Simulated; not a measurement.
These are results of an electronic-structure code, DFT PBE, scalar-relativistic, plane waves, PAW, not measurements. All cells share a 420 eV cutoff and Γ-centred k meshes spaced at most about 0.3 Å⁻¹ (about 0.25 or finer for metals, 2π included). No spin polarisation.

All energies are static (0 K, no zero-point motion).

Question: Order these relaxed structures of WCl4 by energy, lowest first, with the energy over the lowest of them.
A.

```
W Cl
1.0
     6.75080   -3.25356    0.00000
     6.75080    3.25356    0.00000
    -5.69499    0.00000    6.72337
W Cl
2 8
Direct
  0.79540 0.20460 0.00000
  0.20460 0.79540 0.00000
  0.34080 0.34080 0.84411
  0.80898 0.80898 0.81287
  0.76010 0.23570 0.73799
  0.23570 0.76010 0.73799
  0.76430 0.23990 0.26200
  0.23990 0.76430 0.26200
  0.19102 0.19102 0.18713
  0.65920 0.65920 0.15589
```

B.

```
W Cl
1.0
     4.72737    0.00000    0.00000
     0.00000    4.72737    0.00000
     0.00000    0.00000    4.72737
W Cl
1 4
Cartesian
  2.3637 2.3637 2.3637
  0.0000 2.3637 2.3637
  2.3637 0.0000 2.3637
  2.3637 2.3637 0.0000
  0.0000 0.0000 0.0000
```

Answer: A (0 meV/atom), B (696 meV/atom). Forms: A C2/m; B Pm-3m. Counting Cl atoms around W (those within 1.25 times the shortest such distance or 1.15 times the sum of covalent radii): A has W 6; B has W 6. Origin: A, reached from a Materials Project cell; B, invented.

No dispersion correction is applied, so the spacing and binding between layers, chains or molecules are poorly described (C2/m), and this can change margins and order among such cells. Spin–orbit coupling, which can matter for W, is left out. Cells relaxed within their symmetry can be saddle points. Some candidate types were left out of the draw beforehand, so a known form may be missing.
